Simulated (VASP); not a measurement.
Input of a VASP 6.6.1 run:

File INCAR:

```
SYSTEM = Si3N4
ALGO = Fast ; EDIFF = 1E-8
ENCUT = 520 ; GGA = PE
ISIF = 2 ; ISMEAR = -1
LASPH = .TRUE. ; LCHARG = .FALSE.
LEFG = .TRUE. ; LREAL = Auto
LWAVE = .FALSE. ; NBANDS = 84
NELM = 100 ; PREC = Accurate
SIGMA = 0.02
```

The input KPOINTS:

```
k-points
0
G
  4 4 5
  0 0 0
```

The input POSCAR:

```
Si3N4
1.0
    7.7650000000      0.0000000000      0.0000000000
   -3.8825000000      6.7246872604      0.0000000000
    0.0000000000      0.0000000000      5.6275000000
Si N
12 16
Direct
    0.5106000000      0.0815000000      0.1904000000
    0.9185000000      0.4291000000      0.1904000000
    0.5709000000      0.4894000000      0.1904000000
    0.0815000000      0.5106000000      0.6904000000
    0.4291000000      0.9185000000      0.6904000000
    0.4894000000      0.5709000000      0.6904000000
    0.1658000000      0.2520000000      0.9832000000
    0.7480000000      0.9138000000      0.9832000000
    0.0862000000      0.8342000000      0.9832000000
    0.2520000000      0.1658000000      0.4832000000
    0.9138000000      0.7480000000      0.4832000000
    0.8342000000      0.0862000000      0.4832000000
    0.0000000000      0.0000000000      0.9710000000
    0.0000000000      0.0000000000      0.4710000000
    0.3333333333      0.6666666667      0.6340000000
    0.6666666667      0.3333333333      0.1340000000
    0.3488000000      0.9617000000      0.9780000000
    0.0383000000      0.3871000000      0.9780000000
    0.6129000000      0.6512000000      0.9780000000
    0.9617000000      0.3488000000      0.4780000000
    0.3871000000      0.0383000000      0.4780000000
    0.6512000000      0.6129000000      0.4780000000
    0.3092000000      0.3546000000      0.2300000000
    0.6454000000      0.9546000000      0.2300000000
    0.0454000000      0.6908000000      0.2300000000
    0.3546000000      0.3092000000      0.7300000000
    0.9546000000      0.6454000000      0.7300000000
    0.6908000000      0.0454000000      0.7300000000
```

Potentials or basis: VASP PAW PBE potentials, release 64 (Si, N).

Run with:

```bash
$ cat potpaw_PBE.64/Si/POTCAR potpaw_PBE.64/N/POTCAR > POTCAR
$ mpirun -np 1 vasp_std > vasp.out
```

Predict the band gap on the k mesh.

4.17 eV, direct.

What does it give for the pressure?

1.6 GPa.

Predict the largest force.

4.398 eV/Å.

Electric field gradients, principal values (V/Å²):
```csv
atom,Vxx,Vyy,Vzz
1 Si,1.491,34.066,-35.557
2 Si,1.491,34.066,-35.557
3 Si,1.491,34.066,-35.557
4 Si,1.491,34.066,-35.557
5 Si,1.491,34.066,-35.557
6 Si,1.491,34.066,-35.557
7 Si,1.956,33.912,-35.869
8 Si,1.956,33.912,-35.869
9 Si,1.956,33.912,-35.869
10 Si,1.956,33.912,-35.869
11 Si,1.956,33.912,-35.869
12 Si,1.956,33.912,-35.869
13 N,23.601,23.602,-47.203
14 N,23.601,23.602,-47.203
15 N,21.114,21.116,-42.230
16 N,21.114,21.116,-42.230
17 N,21.735,31.056,-52.791
18 N,21.735,31.056,-52.791
19 N,21.734,31.056,-52.790
20 N,21.735,31.056,-52.791
21 N,21.735,31.056,-52.791
22 N,21.734,31.056,-52.790
23 N,6.198,25.073,-31.271
24 N,6.199,25.072,-31.271
25 N,6.198,25.073,-31.271
26 N,6.198,25.073,-31.271
27 N,6.199,25.072,-31.271
28 N,6.198,25.073,-31.271
```

Caveat: an odd mesh through Γ misses points on the zone boundary, where band edges often lie; forces of over 1 eV/Å show positions far from the minimum, so gaps and moduli don't describe the material at rest.

The VASP run behind this (28 atoms in its input) needed 6.7 min of wall time on one MPI rank of Intel Xeon 6975P-C (Granite Rapids). The host was shared with other jobs, which can slow a run.
